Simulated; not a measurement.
Runs of the program on TiPd2. Symmetry: I4/mmm, No. 139, tetragonal system. Conventional cell: a = 3.275 Å, b = 3.275 Å, c = 8.776 Å, α = 90.00°, β = 90.00°, γ = 90.00°. Pd (site symmetry 4mm) is surrounded by 5 Ti at 2.69 to 3.01 Å and 5 Pd at 2.75 to 2.83 Å. Ti (site symmetry 4/mmm) has 10 Pd at 2.69 to 3.01 Å as nearest neighbours. The cell comes from a database or a generator and needn't be the stable form of this composition.

```csv
level,cutoff (eV),gap on the mesh (eV),pressure (GPa),relaxed volume (Å³/atom)
r2SCAN,500,none,0.0,15.23
BLYP,420,none,0.0,16.38
PBE,420,none,0.0,(b)
LDA,420,none,0.0,(a)
PBEsol,420,none,0.0,14.91
```

Alike in all rows: task relaxation of cell and atoms; potentials or basis built-in PAW; no spin polarisation; cell relaxed; k mesh 11 × 11 × 11; smearing fermi-dirac 0.05 eV.

Estimate the missing entries.

(a) 14.49; (b) 15.59.

Caveats: the plane-wave basis is chosen anew once the cell has moved, so the energies of steps on either side of that aren't comparable; the PAW data sets come from PBE, with cores solved anew for the run's functional, which leaves a small shift of forces and pressure (some runs).

A k mesh can miss the band edges, and the runs leave out spin-orbit coupling on Pd.

A gap of «none» marks a metal or a gap under the smearing width.

Wall time of the runs with 3 atoms in the input: PBE cell relaxation, 79 s; LDA cell relaxation, 86 s; BLYP cell relaxation, 87 s; PBEsol cell relaxation, 1.8 min; r2SCAN cell relaxation, 2.2 min. They ran on 2 threads of Intel Xeon at 2.5 GHz (Skylake/Cascade Lake). The times give a sense of scale, and aren't a controlled comparison. The hosts were shared, and the program was a development build.
